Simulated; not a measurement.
## Br: the effect of functional

Crystal: Br.

```
Br
1.0
     3.36325   -2.32255    0.00000
     3.36325    2.32255    0.00000
     0.00000    0.00000    8.70230
Br
4
Direct
  0.36510 0.63490 0.39010
  0.13490 0.86510 0.89010
  0.63490 0.36510 0.60990
  0.86510 0.13490 0.10990
```

Alike in all runs:

| Property | Result |
| --- | --- |
| Program | unnamed code |
| Task | band structure |
| Potentials or basis | all-electron LAPW, scalar-relativistic |
| Cutoff | 319 eV (chosen from the basis error) |
| Basis error allowed | 0.002 eV/atom |
| k mesh | 7 × 7 × 3 |
| Occupations | fermi-dirac, width 0.05 eV |
| Spin | no spin polarisation |

Question: One run gave: gap on the mesh 1.85 eV; pressure 0.1 GPa; largest force 0.72 eV/Å. Which functional did it use?
A. LDA
B. PBEsol
C. r2SCAN

Answer: B.

```tsv
functional	gap on the mesh (eV)	pressure (GPa)	largest force (eV/Å)
PBEsol	1.85	0.1	0.72
LDA	1.76	-1.2	0.69
r2SCAN	2.23	0.7	0.59
```

A k mesh can miss the band edges.

Runs at the PBE level aren't shown here.

Wall times with 4 atoms in the input: LDA band structure, 51 s; PBEsol band structure, 53 s; r2SCAN band structure, 55 s. They ran on 2 threads of Arm Neoverse V2. The times give a sense of scale, and aren't a controlled comparison. The hosts were shared, so the times are rough. The program was a development build.
